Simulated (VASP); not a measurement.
The system is SrAlGeH.

```
Sr Ge Al H
1.0
     4.26579    0.00000    0.00000
    -2.13290    3.69428    0.00000
     0.00000    0.00000    4.96727
Sr Ge Al H
1 1 1 1
Direct
  0.33333 0.66667 0.00460
  0.66667 0.33333 0.56130
  0.00000 0.00000 0.45805
  0.00000 0.00000 0.10525
```

The cell comes from a database or a generator and needn't be the stable form of this composition.

```yaml
Program: VASP 6.6.1
Task: single point
Functional: PBE
Potentials_or_basis: VASP PAW PBE potentials, release 64 (Sr_sv, Ge_d, Al, H)
Cutoff: 520 eV
k_mesh: 7 × 7 × 6
Occupations: fermi-dirac, width 0.05 eV
Spin: no spin polarisation
```

On this cell: pressure 0.2 GPa; largest force 0.045 eV/Å; band gap on the k mesh 0.70 eV, indirect (least direct gap 1.36 eV).

The same run follows on a disturbed copy (atoms moved at random, drawn with an rms of 0.05 Å):

```xyz
4
Lattice="4.2658 0.0000 0.0000 -2.1329 3.6943 0.0000 0.0000 0.0000 4.9673" Properties=species:S:1:pos:R:3 pbc="T T T"
Sr    0.0345    2.5049    0.0069
Ge    2.1432    1.2407    2.7874
Al   -0.0149   -0.0031    2.2562
H    -0.0316   -0.0358    0.4982
```

Problem. What does the disturbed cell give?

Solution. The energy moves by +3.8 meV/atom; pressure 0.2 GPa; largest force 0.262 eV/Å; band gap on the k mesh 0.68 eV, indirect (least direct gap 1.30 eV).

Forces in eV/Å, atoms in the order of the input:
```
Sr  -0.182 -0.172 -0.045
Ge  -0.184 -0.088 -0.044
Al   0.231  0.124  0.005
H    0.135  0.135  0.085
```

Stress tensor (GPa, compression positive):
```
 0.35  0.02 -0.15
 0.02  0.19 -0.16
-0.15 -0.16  0.08
```

Caveats: an odd mesh through Γ misses points on the zone boundary, where band edges often lie.

Cost: of two timed runs behind this (PBE single point; inputs of 4 atoms), the shorter took 62 s of wall time and the longer 3.2 min, on one MPI rank of Intel Xeon Platinum 8488C (Sapphire Rapids). Launch command: `mpirun -np 1 vasp_std > vasp.out`. The hosts were shared with other jobs.
